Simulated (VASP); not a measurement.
# GaP (P6_3mc) in VASP: further runs, part 2 of 2

VASP 6.6.1. The steps go on from the part before.

## Step 3: Relaxation of cell and atoms, BEEF-vdW

INCAR reads:

```
  ALGO = Fast
  EDIFF = 1E-6
  EDIFFG = -0.005
  ENCUT = 600
  GGA = BF
  IBRION = 2
  ISIF = 3
  ISMEAR = -1
  LASPH = True
  LCHARG = False
  LREAL = False
  LUSE_VDW = True
  LWAVE = False
  NELM = 80
  NSW = 40
  PREC = Accurate
  SIGMA = 0.05
  ZAB_VDW = -1.8867
```

KPOINTS reads:

```
k-points
0
Gamma
  8 8 4
```

POSCAR reads:

```
GaP
1.0
    3.8417188846      0.0000000000      0.0000000000
   -1.9208594423      3.3270261483      0.0000000000
    0.0000000000      0.0000000000      6.3329327300
Ga P
2 2
Direct
    0.3333333333      0.6666666667      0.0000544900
    0.6666666667      0.3333333333      0.5000544900
    0.3333333333      0.6666666667      0.3739455100
    0.6666666667      0.3333333333      0.8739455100
```

Potentials or basis: VASP PAW PBE potentials, release 64 (Ga_d, P).

Launch:

```sh
cat potpaw_PBE.64/Ga_d/POTCAR potpaw_PBE.64/P/POTCAR > POTCAR
mpirun -np 1 vasp_std > vasp.out
```

OUTCAR:

```text
EDIFF = 1E-6
   EDIFFG = -0.005
   ENCUT = 600
   GGA = BF
   IBRION = 2
   ISIF = 3
   ISMEAR = -1
   LASPH = True
   LREAL = False
   NELM = 80
   NSW = 40
   PREC = Accurate

 ion  position               nearest neighbor table
   1  0.333  0.667  0.000-   4 2.36   4 2.36   4 2.36   3 2.37
   2  0.667  0.333  0.500-   3 2.36   3 2.36   3 2.36   4 2.37
   3  0.333  0.667  0.374-   2 2.36   2 2.36   2 2.36   1 2.37
   4  0.667  0.333  0.874-   1 2.36   1 2.36   1 2.36   2 2.37

  LATTYP: Found a hexagonal cell.
 ALAT       =     3.8417188846
 C/A-ratio  =     1.6484633364

  Lattice vectors:

 A1 = (   3.8417188846,   0.0000000000,   0.0000000000)
 A2 = (  -1.9208594423,   3.3270261483,   0.0000000000)
 A3 = (   0.0000000000,   0.0000000000,   6.3329327300)

Analysis of symmetry for initial positions (statically):
=====================================================================
 Subroutine PRICEL returns:
 Original cell was already a primitive cell.

 Routine SETGRP: Setting up the symmetry group for a
 hexagonal supercell.

 Subroutine GETGRP returns: Found 12 space group operations
 (whereof  6 operations were pure point group operations)
 out of a pool of 24 trial point group operations.

The static configuration has the point symmetry C_3v.
 The point group associated with its full space group is C_6v.

Analysis of symmetry for dynamics (positions and initial velocities):
=====================================================================
 Subroutine PRICEL returns:
 Original cell was already a primitive cell.

 Routine SETGRP: Setting up the symmetry group for a
 hexagonal supercell.

 Subroutine GETGRP returns: Found 12 space group operations
 (whereof  6 operations were pure point group operations)
 out of a pool of 24 trial point group operations.

The dynamic configuration has the point symmetry C_3v.
 The point group associated with its full space group is C_6v.

 Subroutine INISYM returns: Found 12 space group operations
 (whereof  6 operations are pure point group operations),
 and found     1 'primitive' translations

----------------------------------------------------------------------------------------

                                     Primitive cell

  volume of cell :      80.9444

  direct lattice vectors                    reciprocal lattice vectors
     3.841718885  0.000000000  0.000000000     0.260300150  0.150284361  0.000000000
    -1.920859442  3.327026148  0.000000000     0.000000000  0.300568723  0.000000000
     0.000000000  0.000000000  6.332932730     0.000000000  0.000000000  0.157904725

  length of vectors
     3.841718885  3.841718885  6.332932730     0.300568723  0.300568723  0.157904725

  position of ions in fractional coordinates (direct lattice)
     0.333333333  0.666666667  0.000054490
     0.666666667  0.333333333  0.500054490
     0.333333333  0.666666667  0.373945510
     0.666666667  0.333333333  0.873945510

  ion indices of the primitive-cell ions
   primitive index   ion index
                 1           1
                 2           2
                 3           3
                 4           4
[... 33 lines left out ...]
  0.500000  0.000000  0.000000      3.000000
  0.125000  0.125000  0.000000      6.000000
[... 16 lines left out ...]
  0.250000  0.000000  0.500000      6.000000
  0.375000  0.000000  0.500000      6.000000
 [... further k-points ...]
   k-points           NKPTS =     30   k-points in BZ     NKDIM =     30   number of bands    NBANDS=     22
   number of dos      NEDOS =    301   number of ions     NIONS =      4
   total plane-waves  NPLWV =  55296
   dimension x,y,z NGX =    32 NGY =   32 NGZ =   54
   dimension x,y,z NGXF=    64 NGYF=   64 NGZF=  108
   ions per type =               2   2
   NGX,Y,Z   is equivalent  to a cutoff of  13.85, 13.85, 14.18 a.u.
   NGXF,Y,Z  is equivalent  to a cutoff of  27.70, 27.70, 28.35 a.u.
 SYSTEM =  unknown system
   PREC   = accura    normal or accurate (medium, high low for compatibility)
   ISTART =      0    job   : 0-new  1-cont  2-samecut
   ICHARG =      2    charge: 1-file 2-atom 10-const
   ISPIN  =      1    spin polarized calculation?
   LNONCOLLINEAR =      F non collinear calculations
   LSORBIT =      F    spin-orbit coupling
   LASPH  =      T    aspherical Exc in radial PAW
   ENCUT  =  600.0 eV  44.10 Ry    6.64 a.u.   7.67  7.67 12.65*2*pi/ulx,y,z
   NELM   =     80;   NELMIN=  2; NELMDL= -5     # of ELM steps
   EDIFF  = 0.1E-05   stopping-criterion for ELM
   LREAL  =      F    real-space projection
   EDIFFG = -.5E-02   stopping-criterion for IOM
   NSW    =     40    number of steps for IOM
   IBRION =      2    ionic relax: 0-MD 1-quasi-New 2-CG
   NFREE  =      1    steps in history (QN), initial steepest desc. (CG)
   ISIF   =      3    stress and relaxation
   ISYM   =      2    0-nonsym 1-usesym 2-fastsym
   POTIM  = 0.5000    time-step for ionic-motion
   TEBEG  =    0.0;   TEEND  =   0.0 temperature during run
   PSTRESS=    0.0 pullay stress
   NELECT =      36.0000    total number of electrons
   NUPDOWN=      -1.0000    fix difference up-down
   EMIN   =  10.00;   EMAX   =-10.00  energy-range for DOS
   EFERMI =   0.00;   METHOD = LEGACY
   ISMEAR =    -1;   SIGMA  =   0.05  broadening in eV -4-tet -1-fermi 0-gaus
   EFERMI_NEDOS =   21; number of points for ismear=-14 and -15
   IALGO  =     68    algorithm
   IMIX   =      4    mixing-type and parameters
     AMIX     =   0.40;   BMIX     =  1.00
     AMIX_MAG =   1.60;   BMIX_MAG =  1.00
  volume/ion in A,a.u.               =      20.24       136.56
  Fermi-wavevector in a.u.,A,eV,Ry     =   1.249626  2.361451 21.246389  1.561566
  Thomas-Fermi vector in A             =   2.383658
   LORBIT       =      0    0 simple, 1 ext, 2 COOP (PROOUT), +10 PAW based schemes
   GGA     = BF    functional components
   LHFCALC =     F    Hartree Fock is set to
   AEXX    =    0.0000 exact exchange contribution
   IVDW_NL    =     1    kernel type
   BPARAM     = 6.3000
   IVDW    =     0    specifies the selected vdW correction
   LEPSILON=     F    determine dielectric tensor
   LRPA    =     F    only Hartree local field effects (RPA)
 conjugate gradient relaxation of ions
 non-spin polarized calculation
 RMM-DIIS sequential band-by-band and
  energy-cutoff  :      600.00
  volume of cell :       80.94
 maximum number of plane-waves:      2743
 NGX is ok and might be reduce to    32
   NGX = 15   NGY = 15   NGZ = 25

--------------------------------------- Ionic step        1  -------------------------------------------

 number of electron      36.0000003 magnetization

 Free energy of the ion-electron system (eV)
  ---------------------------------------------------
  ext. energy  EPLUGINS =         0.00000000
  ---------------------------------------------------
  free energy    TOTEN  =        -8.67425269 eV

  energy without entropy =       -8.67425268  energy(sigma->0) =       -8.67425269

------------------------ aborting loop because EDIFF is reached ----------------------------------------

  FORCE on cell =-STRESS in cart. coord.  units (eV):
  Direction    XX          YY          ZZ          XY          YZ          ZX
  --------------------------------------------------------------------------------------
  -------------------------------------------------------------------------------------
  Total        1.5867550      1.5867550      1.6527795      0.0000000     -0.0000000      0.0000000
  in kB       31.4075306     31.4075306     32.7143905      0.0000000     -0.0000000      0.0000000
  external PRESSURE =      31.8431506 kB  Pullay stress =       0.0000000 kB
[... 227 lines left out ...]
--------------------------------------- Ionic step        7  -------------------------------------------

 number of electron      36.0000010 magnetization

 Free energy of the ion-electron system (eV)
  ---------------------------------------------------
  ext. energy  EPLUGINS =         0.00000000
  ---------------------------------------------------
  free energy    TOTEN  =        -8.70428252 eV

  energy without entropy =       -8.70428250  energy(sigma->0) =       -8.70428251

 E-fermi :   4.8499     XC(G=0):  -9.7010

 val. band max:        4.1333014285   @ k =   0.0000   0.0000   0.0000
 cond. band min:       5.5312574343   @ k =   0.0000   0.0000   0.0000
 fundamental gap:      1.3979560058
 Fermi energy:         4.8499022939

 k-point     1 :       0.0000    0.0000    0.0000
  band No.  band energies     occupation
      1     -10.8859      2.00000
      2     -10.8283      2.00000
      3     -10.8243      2.00000
      4     -10.8243      2.00000
      5     -10.8125      2.00000
      6     -10.8125      2.00000
[... 589 lines left out ...]
     21       7.7803      0.00000
     22       7.7803      0.00000

 [... further k-points ...]

------------------------ aborting loop because EDIFF is reached ----------------------------------------

  FORCE on cell =-STRESS in cart. coord.  units (eV):
  Direction    XX          YY          ZZ          XY          YZ          ZX
  --------------------------------------------------------------------------------------
  -------------------------------------------------------------------------------------
  Total        0.0034831      0.0034831      0.0087212      0.0000000      0.0000000      0.0000000
  in kB        0.0663417      0.0663417      0.1661120      0.0000000      0.0000000      0.0000000
  external PRESSURE =       0.0995985 kB  Pullay stress =       0.0000000 kB
[... 23 lines left out ...]
  energy  without entropy=       -8.7042824992  energy(sigma->0) =       -8.70428251

Total vdW correction in eV:      6.4761360

 reached required accuracy - stopping structural energy minimisation
```

OSZICAR:

```text
N       E                     dE             d eps       ncg     rms          rms(c)
DAV:   1     0.274053587298E+03    0.27405E+03   -0.19427E+04  1332   0.267E+03
DAV:   2     0.205088770176E+02   -0.25354E+03   -0.24865E+03  1418   0.546E+02
DAV:   3    -0.822011522877E+01   -0.28729E+02   -0.28407E+02  1548   0.137E+02
DAV:   4    -0.917166968464E+01   -0.95155E+00   -0.94901E+00  1760   0.262E+01
[... 60 lines left out ...]
       N       E                     dE             d eps       ncg     rms          rms(c)
DAV:   1    -0.870429572002E+01   -0.14807E-04   -0.21611E-04  1688   0.234E-01    0.224E-02
RMM:   2    -0.870428514840E+01    0.10572E-04   -0.26561E-05  1535   0.609E-02    0.108E-02
RMM:   3    -0.870428242493E+01    0.27235E-05   -0.71044E-06  1225   0.299E-02    0.198E-03
RMM:   4    -0.870428251519E+01   -0.90262E-07   -0.13557E-06   792   0.119E-02
   7 F= -.87042825E+01 E0= -.87042825E+01  d E =-.789549E-05
```

CONTCAR:

```text
GaP
   1.00000000000000
     3.8904131945289975    0.0000000000000000    0.0000000000000000
    -1.9452065972644987    3.3691966577197077   -0.0000000000000000
    -0.0000000000000000   -0.0000000000000000    6.4174799762986989
  Ga              P
     2     2
Direct
     0.3333333332999970    0.6666666667000030    0.0001119717948811
     0.6666666667000030    0.3333333332999970    0.5001119717948812
     0.3333333332999970    0.6666666667000030    0.3738880282051141
     0.6666666667000030    0.3333333332999970    0.8738880282051140

  0.00000000E+00  0.00000000E+00  0.00000000E+00
  0.00000000E+00  0.00000000E+00  0.00000000E+00
  0.00000000E+00  0.00000000E+00  0.00000000E+00
  0.00000000E+00  0.00000000E+00  0.00000000E+00
```

It took 6.5 min on 1 thread of AMD EPYC 9R45 (Zen 5), shared host; peak memory 0.53 GiB.

Results:

| Quantity | Value |
| --- | --- |
| Free energy | -8.7043 eV |
| Relaxed volume | 21.03 Å³/atom |
| Relaxed cell | a = 3.890 Å, b = 3.890 Å, c = 6.417 Å, α = 90.00°, β = 90.00°, γ = 120.00° |
| Space group after relaxing (to 0.05 Å) | P6_3mc (No. 186) |
| Energy gained by relaxing | 7.5 meV/atom |
| Ionic steps | 7 |
| Pressure after relaxing | 0.0 GPa |
| Band gap on the k mesh | 1.40 eV, direct |

The path:
| step | energy change (eV) | largest force (eV/Å) | pressure (GPa) | volume (Å³) |
| --- | --- | --- | --- | --- |
| 1 | 0.0000 | 0.0131 | 3.18 | 80.94 |
| 2 | -0.0228 | 0.0108 | -1.29 | 85.75 |
| 3 | -0.0300 | 0.0016 | 0.01 | 84.09 |
| 4 | -0.0300 | 0.0025 | -0.04 | 84.16 |
| 5 | -0.0300 | 0.0035 | 0.12 | 84.09 |
| 6 | -0.0300 | 0.0027 | -0.08 | 84.14 |
| 7 | -0.0300 | 0.0010 | 0.01 | 84.12 |

Final structure:
```cif
data_structure
_symmetry_space_group_name_H-M 'P 1'
_symmetry_Int_Tables_number 1
_cell_length_a 3.8904
_cell_length_b 3.8904
_cell_length_c 6.4175
_cell_angle_alpha 90.000
_cell_angle_beta 90.000
_cell_angle_gamma 120.000
_cell_volume 84.12
loop_
_atom_site_label
_atom_site_type_symbol
_atom_site_fract_x
_atom_site_fract_y
_atom_site_fract_z
_atom_site_occupancy
Ga1 Ga 0.33333 0.66667 0.00011 1
Ga2 Ga 0.66667 0.33333 0.50011 1
P1 P 0.33333 0.66667 0.37389 1
P2 P 0.66667 0.33333 0.87389 1
```

Caveat: the PAW data sets were made with another functional, which shifts forces and pressure a little.

## Step 4: Relaxation of cell and atoms, optPBE-vdW

INCAR reads:

```
PREC     = Accurate       # precision mode
ENCUT    = 600            # plane-wave cutoff, eV
EDIFF    = 1E-6           # SCF threshold, eV
ISMEAR   = -1             # smearing method
SIGMA    = 0.05           # smearing width, eV
LREAL    = False          # projectors in reciprocal space
LASPH    = True           # aspherical terms in the spheres
NELM     = 80             # most SCF steps
ALGO     = Fast           # electronic algorithm
ISIF     = 3              # what is computed and relaxed
LWAVE    = False          # write WAVECAR
LCHARG   = False          # write CHGCAR
GGA      = OR             # functional
LUSE_VDW = True         
AGGAC    = 0.0          
IBRION   = 2              # ionic algorithm
NSW      = 60             # ionic steps
EDIFFG   = -0.01          # ionic threshold
```

KPOINTS reads:

```
regular mesh
0
Gamma
  8 8 4
```

POSCAR is that of step 3.

Launch:

```sh
cat potpaw_PBE.64/Ga_d/POTCAR potpaw_PBE.64/P/POTCAR > POTCAR
mpirun -np 1 vasp_std > vasp.out
```

It took 4 min on 1 thread of AMD EPYC 9R45 (Zen 5), shared host; peak memory 0.53 GiB.

The run converged. Its results:

```yaml
Free_energy: -7.9663 eV
Relaxed_volume: 21.08 Å³/atom
Relaxed_cell: a = 3.893 Å, b = 3.893 Å, c = 6.422 Å, α = 90.00°, β = 90.00°, γ = 120.00°
Space_group_after_relaxing_to_0.05_Å: P6_3mc (No. 186)
Energy_gained_by_relaxing: 8.3 meV/atom
Ionic_steps: 3
Pressure_after_relaxing: 0.0 GPa
Band_gap_on_the_k_mesh: 1.30 eV, direct
```

Forces in eV/Å, atoms in the order of the input:
```
Ga   0.000  0.000 -0.003
Ga   0.000  0.000 -0.003
P    0.000  0.000  0.003
P    0.000  0.000  0.003
```

Step by step:
```
step  energy change (eV)  largest force (eV/Å)  pressure (GPa)  volume (Å³)
   1              0.0000                0.0148            3.28        80.94
   2             -0.0264                0.0117           -1.32        85.90
   3             -0.0332                0.0028           -0.03        84.30
```

Final structure:
```
Ga P
1.0
     3.89324    0.00000    0.00000
    -1.94662    3.37165    0.00000
     0.00000    0.00000    6.42206
Ga P
2 2
Direct
  0.33333 0.66667 0.00013
  0.66667 0.33333 0.50013
  0.33333 0.66667 0.37387
  0.66667 0.33333 0.87387
```

Levels at points of the mesh, in eV from the valence-band top:
| k point | band 16 | band 17 | band 18 | band 19 | band 20 | band 21 |
| --- | --- | --- | --- | --- | --- | --- |
| (0.00, 0.00, 0.00) | -0.18 | 0.00 | 0.00 | 1.30 | 1.47 | 3.69 |
| (0.50, 0.00, 0.00) | -2.59 | -2.30 | -1.14 | 1.63 | 2.76 | 3.85 |
| (0.00, 0.00, 0.50) | -0.66 | -0.66 | -0.66 | 2.03 | 2.03 | 4.45 |
| (0.50, 0.00, 0.50) | -2.07 | -1.98 | -1.98 | 1.68 | 1.68 | 3.16 |

Caveat: the PAW data sets were made with another functional, which shifts forces and pressure a little.

## Step 5: For comparison

An earlier run on the cell as given: functional PBEsol; potentials or basis VASP PAW PBE potentials, release 64 (Ga_d, P); cutoff 520 eV; k mesh 8 × 8 × 4; occupations fermi-dirac, width 0.05 eV; no spin polarisation.

- Pressure: -0.7 GPa
- Band gap on the k mesh: 1.28 eV, direct

## Step 6: Overview

```tsv
task	level	cell	cutoff (eV)	ladder	gap on the mesh (eV)	pressure (GPa)	relaxed volume (Å³/atom)
relaxation of cell and atoms	optB88-vdW	relaxed	600	-	1.28	0.0	20.78
relaxation of cell and atoms	BEEF-vdW	relaxed	600	-	1.40	0.0	21.03
relaxation of cell and atoms	optPBE-vdW	relaxed	600	-	1.30	0.0	21.08
single point	PBEsol	as given	520	free	1.28	-0.7	-
```

Alike in all rows: potentials or basis VASP PAW PBE potentials, release 64 (Ga_d, P); no spin polarisation; k mesh 8 × 8 × 4; smearing fermi-dirac 0.05 eV.

Caveats: the PAW data sets were made with another functional, which shifts forces and pressure a little.

Absolute energies hang on the potentials; compare differences alone.
